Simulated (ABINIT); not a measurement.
# CoMo (P-6m2) in ABINIT: notebook

The runs below take CoMo through single point, with LDA.

All numbers are computed with ABINIT 10.8.3 (patched build); they aren't measurements. Logs are shortened: lines on timing, memory, paths and dates and some standing lists are left out, and cuts for length are marked. The log counts tension as positive stress, the text compression.

### 1 The crystal as given

The structure is hexagonal, space group P-6m2 (No. 187). Conventional cell: a = 2.695 Å, b = 2.695 Å, c = 4.184 Å, α = 90.00°, β = 90.00°, γ = 120.00°. Around Mo (site symmetry -6m2) lie 6 Co at 2.61 Å and 6 Mo at 2.69 Å. Around Co (site symmetry -6m2) lie 6 Mo at 2.61 Å and 6 Co at 2.69 Å.

The cell comes from a database or a generator and needn't be the stable form of this composition.

### 2 Single point, LDA, collinear spin, ferromagnetic start

run.abi reads:

```
pp_dirpath "./"
pseudos "Mo.upf, Co.upf"

acell 3*1.0
rprim
     5.0926756666     0.0000000000     0.0000000000
    -2.5463378332     4.4103865004     0.0000000000
     0.0000000000     0.0000000000     7.9058922301
ntypat 2
znucl 42 27
natom 2
typat 1 2
xred
     0.3333333333     0.6666666667     0.0000000000
     0.6666666667     0.3333333333     0.5000000000

ecut 1251.723767 eV

kptopt 1
ngkpt 8 8 5
nshiftk 1
shiftk 0.0 0.0 0.0

ixc 7

nband 21
occopt 3
tsmear 0.05 eV

nsppol 2
spinat
     0.0000000000     0.0000000000     1.0000000000
     0.0000000000     0.0000000000     2.0000000000

nstep 100
tolvrs 1.0e-10

iomode 3
prtwf 0
prtden 0
prteig 0
prtebands 0
```

Potentials or basis: PseudoDojo NC SR LDA v0.4.1 standard.

On the command line:

```bash
> mpirun --bind-to none -np 4 abinit run.abi > log 2>&1
```

run.abo:

```text
.Version 10.8.3 of ABINIT
 Symmetries : space group P-6 m 2 (#187); Bravais hP (primitive hexag.)
================================================================================
 Values of the parameters that define the memory need of the present run
     intxc =       0    ionmov =       0      iscf =       7    lmnmax =       6
     lnmax =       6     mgfft =      50  mpssoang =       3    mqgrid =    3001
     natom =       2  nloc_mem =       1    nspden =       2   nspinor =       1
    nsppol =       2      nsym =      12    n1xccc =    2501    ntypat =       2
    occopt =       3   xclevel =       1
       mpw =        2664          nfft =       51200          nkpt =          30
================================================================================
================================================================================

--------------------------------------------------------------------------------
------------- Echo of variables that govern the present computation ------------
--------------------------------------------------------------------------------
 -outvars: echo values of preprocessed input variables --------
            acell      1.0000000000E+00  1.0000000000E+00  1.0000000000E+00 Bohr
              amu      9.59400000E+01  5.89332000E+01
             ecut      4.60000000E+01 Hartree
              ixc           7
         kptrlatt        8    0    0      0    8    0      0    0    5
          kptrlen      3.95294612E+01
            natom           2
            nband          21
            ngfft          32      32      50
             nkpt          30
           nspden           2
           nsppol           2
            nstep         100
             nsym          12
           ntypat           2
           occopt           3
           prtden           0
        prtebands           0
           prteig           0
            prtwf           0
            rprim      5.0926756666E+00  0.0000000000E+00  0.0000000000E+00
                      -2.5463378332E+00  4.4103865004E+00  0.0000000000E+00
                       0.0000000000E+00  0.0000000000E+00  7.9058922301E+00
          spgroup         187
           spinat      0.0000000000E+00  0.0000000000E+00  1.0000000000E+00
                       0.0000000000E+00  0.0000000000E+00  2.0000000000E+00
           tolvrs      1.00000000E-10
           tsmear      1.83746611E-03 Hartree
            typat      1  2
           xangst     -9.9467959029E-11  1.5559173505E+00  0.0000000000E+00
                       1.3474639516E+00  7.7795867531E-01  2.0918089986E+00
            xcart     -1.8796720087E-10  2.9402576671E+00  0.0000000000E+00
                       2.5463378331E+00  1.4701288336E+00  3.9529461151E+00
             xred      3.3333333330E-01  6.6666666670E-01  0.0000000000E+00
                       6.6666666663E-01  3.3333333337E-01  5.0000000000E-01
            znucl       42.00000   27.00000

================================================================================

 chkinp: Checking input parameters for consistency.

================================================================================
== DATASET  1 ==================================================================

--- !DatasetInfo
iteration_state: {dtset: 1, }
dimensions: {natom: 2, nkpt: 30, mband: 21, nsppol: 2, nspinor: 1, nspden: 2, mpw: 2664, }
cutoff_energies: {ecut:  46.0, pawecutdg:  -1.0, }
electrons: {nelect:   3.10000000E+01, charge:   0.00000000E+00, occopt:   3.00000000E+00, tsmear:   1.83746611E-03, }
meta: {optdriver: 0, ionmov: 0, optcell: 0, iscf: 7, paral_kgb: 0, }
...

 Exchange-correlation functional for the present dataset will be:
  LDA: Perdew-Wang 92 LSD fit to Ceperley-Alder data - ixc=7
  J.P.Perdew and Y.Wang, PRB 45, 13244 (1992)

 Real(R)+Recip(G) space primitive vectors, cartesian coordinates (Bohr,Bohr^-1):
 R(1)=  5.0926757  0.0000000  0.0000000  G(1)=  0.1963604  0.1133687  0.0000000
 R(2)= -2.5463378  4.4103865  0.0000000  G(2)=  0.0000000  0.2267375  0.0000000
 R(3)=  0.0000000  0.0000000  7.9058922  G(3)=  0.0000000  0.0000000  0.1264879
 Unit cell volume ucvol=  1.7757162E+02 bohr^3
 Angles (23,13,12)=  9.00000000E+01  9.00000000E+01  1.20000000E+02 degrees

 getcut: wavevector=  0.0000  0.0000  0.0000  ngfft=  32  32  50
         ecut(hartree)=     46.000   => boxcut(ratio)=   2.05807

--- Pseudopotential description ------------------------------------------------
- pspini: atom type   1  psp file is ./Mo.upf
[... 53 lines left out ...]
lattice_lengths: [   5.09268,    5.09268,    7.90589, ]
lattice_angles: [ 90.000,  90.000, 120.000, ] # degrees, (23, 13, 12)
lattice_volume:   1.7757162E+02
convergence: {deltae: -1.421E-13, res2:  7.211E-12, residm:  2.834E-05, diffor: null, }
etotal    :  -2.23189893E+02
entropy   :   0.00000000E+00
fermie    :   5.39371198E-01
cartesian_stress_tensor: # hartree/bohr^3
- [  4.45157057E-04,  -7.85732260E-13,   0.00000000E+00, ]
- [ -7.85732260E-13,   4.45157059E-04,   0.00000000E+00, ]
- [  0.00000000E+00,   0.00000000E+00,   4.77068177E-04, ]
pressure_GPa:  -1.3410E+01
xred      :
- [  3.3333E-01,   6.6667E-01,   0.0000E+00, Mo]
- [  6.6667E-01,   3.3333E-01,   5.0000E-01, Co]
cartesian_forces: # hartree/bohr
- [ -0.00000000E+00,  -2.44209456E-28,  -0.00000000E+00, ]
- [ -0.00000000E+00,   2.44209456E-28,  -0.00000000E+00, ]
force_length_stats: {min:   2.44209456E-28, max:   2.44209456E-28, mean:   2.44209456E-28, }
...

 Integrated electronic and magnetization densities in atomic spheres:
 ------------------------------------------------------------------------------------------------------------
 Radius=ratsph(iatom), smearing ratsm=  0.0000. Diff(up-dn)=approximate z local magnetic moment.
    Atom    Radius    up_density   dn_density  Total(up+dn)  Diff(up-dn)
    1 Mo   2.00000     5.265787     5.294618     10.560405    -0.028831
    2 Co   2.00000     7.809737     7.453244     15.262981     0.356493
 ------------------------------------------------------------------------------------------------------------
  Sum:                13.075524    12.747862     25.823386     0.327661
 Total magnetization (from the atomic spheres):                0.327661
 Total magnetization (exact up - dn):                          0.298413

================================================================================

 ----iterations are completed or convergence reached----

 Mean square residual over all n,k,spin=   70.443E-09; max=  28.335E-06
 reduced coordinates (array xred) for    2 atoms
       0.333333333300      0.666666666700      0.000000000000
       0.666666666633      0.333333333367      0.500000000000
 rms dE/dt=  8.7941E-28; max dE/dt=  2.1541E-27; dE/dt below (all hartree)
    1       0.000000000000      0.000000000000      0.000000000000
    2       0.000000000000      0.000000000000      0.000000000000

 cartesian coordinates (angstrom) at end:
    1     -0.00000000009947     1.55591735054619     0.00000000000000
    2      1.34746395161124     0.77795867531199     2.09180899859290

 cartesian forces (hartree/bohr) at end:
    1     -0.00000000000000    -0.00000000000000    -0.00000000000000
    2     -0.00000000000000     0.00000000000000    -0.00000000000000
 frms,max,avg= 1.4099440E-28 2.4420946E-28   0.000E+00  0.000E+00  0.000E+00 h/b

 cartesian forces (eV/Angstrom) at end:
    1     -0.00000000000000    -0.00000000000000    -0.00000000000000
    2     -0.00000000000000     0.00000000000000    -0.00000000000000
 frms,max,avg= 7.2502233E-27 1.2557755E-26   0.000E+00  0.000E+00  0.000E+00 e/A
 length scales=  1.000000000000  1.000000000000  1.000000000000 bohr
              =  0.529177210544  0.529177210544  0.529177210544 angstroms
 Fermi (or HOMO) energy (hartree) =   0.53937   Average Vxc (hartree)=  -0.52067
 Magnetization (Bohr magneton)=  2.98413065E-01
 Total spin up =  1.56492065E+01   Total spin down =  1.53507935E+01
 Eigenvalues (hartree) for nkpt=  30  k points, SPIN UP:
 kpt#   1, nband= 21, wtk=  0.00313, kpt=  0.0000  0.0000  0.0000 (reduced coord)
  -2.92313   -1.69239   -1.59141   -1.58559   -1.58559   -0.74323   -0.71014   -0.71014
   0.25476    0.36165    0.48048    0.48048    0.49020    0.49990    0.49990    0.52107
   0.52107    0.59274    0.64451    0.64451    0.91528
      occupation numbers for kpt#   1
   1.00000    1.00000    1.00000    1.00000    1.00000    1.00000    1.00000    1.00000
   1.00000    1.00000    1.00000    1.00000    1.00000    1.00000    1.00000    0.99995
   0.99995    0.00000    0.00000    0.00000    0.00000
 prteigrs : prtvol=0 or 1, do not print more k-points.

 Eigenvalues (hartree) for nkpt=  30  k points, SPIN DOWN:
 kpt#   1, nband= 21, wtk=  0.00313, kpt=  0.0000  0.0000  0.0000 (reduced coord)
  -2.91054   -1.69333   -1.58248   -1.57027   -1.57027   -0.74429   -0.71108   -0.71108
   0.25497    0.36294    0.49345    0.49345    0.49710    0.50931    0.50931    0.52197
   0.52197    0.59247    0.64461    0.64461    0.91685
      occupation numbers for kpt#   1
   1.00000    1.00000    1.00000    1.00000    1.00000    1.00000    1.00000    1.00000
   1.00000    1.00000    1.00000    1.00000    1.00000    1.00000    1.00000    0.99992
   0.99992    0.00000    0.00000    0.00000    0.00000
 prteigrs : prtvol=0 or 1, do not print more k-points.

--- !EnergyTerms
iteration_state     : {dtset: 1, }
comment             : Components of total free energy in Hartree
kinetic             :  8.98492275331814E+01
hartree             :  5.04361915181184E+01
xc                  : -3.80361028503958E+01
Ewald energy        : -1.56090471377617E+02
psp_core            :  6.07450948857629E+00
local_psp           : -1.64911123473101E+02
non_local_psp       : -1.05113924931642E+01
internal            : -2.23189161654402E+02
'-kT*entropy'       : -7.31568643903601E-04
total_energy        : -2.23189893223046E+02
total_energy_eV     : -6.07330639069155E+03
band_energy         : -1.63328078755994E+01
...

 Cartesian components of stress tensor (hartree/bohr^3)
  sigma(1 1)=  4.45157057E-04  sigma(3 2)=  0.00000000E+00
  sigma(2 2)=  4.45157059E-04  sigma(3 1)=  0.00000000E+00
  sigma(3 3)=  4.77068177E-04  sigma(2 1)= -7.85732260E-13

-Cartesian components of stress tensor (GPa)         [Pressure= -1.3410E+01 GPa]
- sigma(1 1)=  1.30969728E+01  sigma(3 2)=  0.00000000E+00
- sigma(2 2)=  1.30969729E+01  sigma(3 1)=  0.00000000E+00
- sigma(3 3)=  1.40358304E+01  sigma(2 1)= -2.31170412E-08

== END DATASET(S) ==============================================================
================================================================================

 -outvars: echo values of variables after computation  --------
            acell      1.0000000000E+00  1.0000000000E+00  1.0000000000E+00 Bohr
           etotal     -2.2318989322E+02
            fcart     -0.0000000000E+00 -2.4420945628E-28 -0.0000000000E+00
                      -0.0000000000E+00  2.4420945628E-28 -0.0000000000E+00
            rprim      5.0926756666E+00  0.0000000000E+00  0.0000000000E+00
                      -2.5463378332E+00  4.4103865004E+00  0.0000000000E+00
                       0.0000000000E+00  0.0000000000E+00  7.9058922301E+00
           strten      4.4515705749E-04  4.4515705923E-04  4.7706817697E-04
                       0.0000000000E+00  0.0000000000E+00 -7.8573226040E-13
           xangst     -9.9467959029E-11  1.5559173505E+00  0.0000000000E+00
                       1.3474639516E+00  7.7795867531E-01  2.0918089986E+00
             xred      3.3333333330E-01  6.6666666670E-01  0.0000000000E+00
                       6.6666666663E-01  3.3333333337E-01  5.0000000000E-01
 Calculation completed.
```

Run time: 40 s. Hardware: 4 MPI ranks of Intel Xeon Platinum 8488C (Sapphire Rapids), shared host; peak memory 0.32 GiB.

Results:

* Free energy: -6073.3064 eV
* Pressure: -13.4 GPa
* Band gap on the k mesh: none (metal or under the smearing width)
* Net moment: 0.30 μB per cell
* Site moments: Mo -0.03; Co +0.36 μB
* Valence electrons inside the program's atomic spheres: Mo 10.56; Co 15.26

Caveat: small starting moments can end in a higher magnetic state in this program.

### 3 Single point, LDA, collinear spin, ferromagnetic start

run.abi: that of step 2 with these lines changed.

```diff
@@ -3,7 +3,7 @@
 
-acell 3*1.0
+acell 5.0926756666 5.0926756665 7.9058922301
 rprim
-     5.0926756666     0.0000000000     0.0000000000
-    -2.5463378332     4.4103865004     0.0000000000
-     0.0000000000     0.0000000000     7.9058922301
+     1.0000000000     0.0000000000     0.0000000000
+    -0.5000000000     0.8660254038     0.0000000000
+     0.0000000000     0.0000000000     1.0000000000
 ntypat 2
@@ -16,3 +16,3 @@
 
-ecut 1251.723767 eV
+ecut 46.0
 
@@ -42 +42,2 @@
 prtebands 0
+enunit 1
```

Potentials or basis: PseudoDojo NC SR LDA v0.4.1 standard.

On the command line:

```bash
> mpirun --bind-to none -np 4 abinit run.abi > log 2>&1
```

run.abo:

```text
.Version 10.8.3 of ABINIT
 Symmetries : space group P-6 m 2 (#187); Bravais hP (primitive hexag.)
================================================================================
 Values of the parameters that define the memory need of the present run
     intxc =       0    ionmov =       0      iscf =       7    lmnmax =       6
     lnmax =       6     mgfft =      50  mpssoang =       3    mqgrid =    3001
     natom =       2  nloc_mem =       1    nspden =       2   nspinor =       1
    nsppol =       2      nsym =      12    n1xccc =    2501    ntypat =       2
    occopt =       3   xclevel =       1
       mpw =        2664          nfft =       51200          nkpt =          30
================================================================================
================================================================================

--------------------------------------------------------------------------------
------------- Echo of variables that govern the present computation ------------
[... 222 lines left out ...]
- sigma(2 2)=  1.30969728E+01  sigma(3 1)=  0.00000000E+00
- sigma(3 3)=  1.40358304E+01  sigma(2 1)= -1.15584703E-08

== END DATASET(S) ==============================================================
================================================================================

 -outvars: echo values of variables after computation  --------
            acell      5.0926756666E+00  5.0926756665E+00  7.9058922301E+00 Bohr
           etotal     -2.2318989322E+02
            fcart     -5.2872898245E-29  2.4420945628E-28 -0.0000000000E+00
                       5.2872898245E-29 -2.4420945628E-28 -0.0000000000E+00
            rprim      1.0000000000E+00  0.0000000000E+00  0.0000000000E+00
                      -5.0000000000E-01  8.6602540380E-01  0.0000000000E+00
                       0.0000000000E+00  0.0000000000E+00  1.0000000000E+00
           strten      4.4515705883E-04  4.4515705894E-04  4.7706817822E-04
                       0.0000000000E+00  0.0000000000E+00 -3.9286442005E-13
           xangst     -1.1710661334E-10  1.5559173506E+00  0.0000000000E+00
                       1.3474639516E+00  7.7795867533E-01  2.0918089986E+00
             xred      3.3333333330E-01  6.6666666670E-01  0.0000000000E+00
                       6.6666666663E-01  3.3333333337E-01  5.0000000000E-01
 Calculation completed.
```

Run time: 38 s. Hardware: 4 MPI ranks of Arm Neoverse V2, shared host; peak memory 0.32 GiB.

What came out:

| Property | Result |
| --- | --- |
| Free energy | -6073.3064 eV |
| Pressure | -13.4 GPa |
| Band gap on the k mesh | none (metal or under the smearing width) |
| Net moment | 0.30 μB per cell |
| Site moments | Mo -0.03; Co +0.36 μB |
| Valence electrons inside the program's atomic spheres | Mo 10.56; Co 15.26 |

Levels at points of the mesh, in eV from the Fermi level:
Spin up:
| k point | band 14 | band 15 | band 16 | band 17 | band 18 | band 19 |
| --- | --- | --- | --- | --- | --- | --- |
| (0.00, 0.00, 0.00) | -1.07 | -1.07 | -0.50 | -0.50 | 1.45 | 2.86 |
| (0.50, 0.00, 0.00) | -1.23 | -0.83 | -0.12 | 2.65 | 2.71 | 4.94 |
Spin down:
| k point | band 11 | band 12 | band 13 | band 14 | band 15 | band 16 | band 17 | band 18 | band 19 | band 20 |
| --- | --- | --- | --- | --- | --- | --- | --- | --- | --- | --- |
| (0.00, 0.00, 0.00) | -1.25 | -1.25 | -1.15 | -0.82 | -0.82 | -0.47 | -0.47 | 1.44 | 2.86 | 2.86 |
| (0.50, 0.00, 0.00) | -3.59 | -1.73 | -1.45 | -1.06 | -0.66 | 0.33 | 2.72 | 2.90 | 4.92 | 7.32 |

Caveat: small starting moments can end in a higher magnetic state in this program.
